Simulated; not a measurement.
TiZn3:

```
CELL_PARAMETERS angstrom
3.88083 0.00000 0.00000
0.00000 3.88083 0.00000
0.00000 0.00000 3.88083
ATOMIC_POSITIONS crystal
Zn 0.50000 0.00000 0.50000
Zn 0.50000 0.50000 0.00000
Zn 0.00000 0.50000 0.50000
Ti 0.00000 0.00000 0.00000
```

The cell comes from a database or a generator and needn't be the stable form of this composition.

```yaml
Program: an electronic-structure code
Task: relaxation of cell and atoms
Functional: LDA
Potentials_or_basis: built-in PAW
Cutoff: "420 eV (not typed: the program's choice for these potentials)"
k_mesh: 7 × 7 × 7
Occupations: fermi-dirac, width 0.05 eV
Spin: no spin polarisation
```

At the start: volume 14.61 Å³/atom.

Task: How do energy, volume and symmetry change on relaxing?

Result: It ends after 6 steps and the volume is 13.78 Å³/atom (-5.7 %); space group Pm-3m (No. 221, to 0.05 Å).

The path:
```tsv
step	energy change (eV)	largest force (eV/Å)	volume (Å³)
1	0.0000	0.0000	58.45
2	-0.0722	0.0000	55.03
3	-0.0722	0.0000	55.15
4	-0.0711	0.0000	55.15
5	-0.0711	0.0000	55.12
6	-0.0711	0.0000	55.12
```

Final structure:
```xyz
4
Lattice="3.8058 0.0000 0.0000 0.0000 3.8058 0.0000 0.0000 0.0000 3.8058" Properties=species:S:1:pos:R:3 pbc="T T T"
Zn    1.9029    0.0000    1.9029
Zn    1.9029    1.9029    0.0000
Zn    0.0000    1.9029    1.9029
Ti    0.0000    0.0000    0.0000
```

Caveat: the plane-wave basis is chosen anew once the cell has moved, so the energies of steps on either side of that aren't comparable; the PAW data sets come from PBE, with cores solved anew for the run's functional, which leaves a small shift of forces and pressure.

Time and hardware: the LDA cell relaxation behind this (4 atoms in its input) took 6.6 s of wall time on 2 threads of Arm Neoverse V2, with a peak memory of 0.35 GiB. Launch command: `dft run input.yaml --threads 2 --pin off --max-ram 5632MiB --backend cpu --events-out ev --progress --plain --runs-dir out`. The host was shared, so the time is rough. The program was a development build.
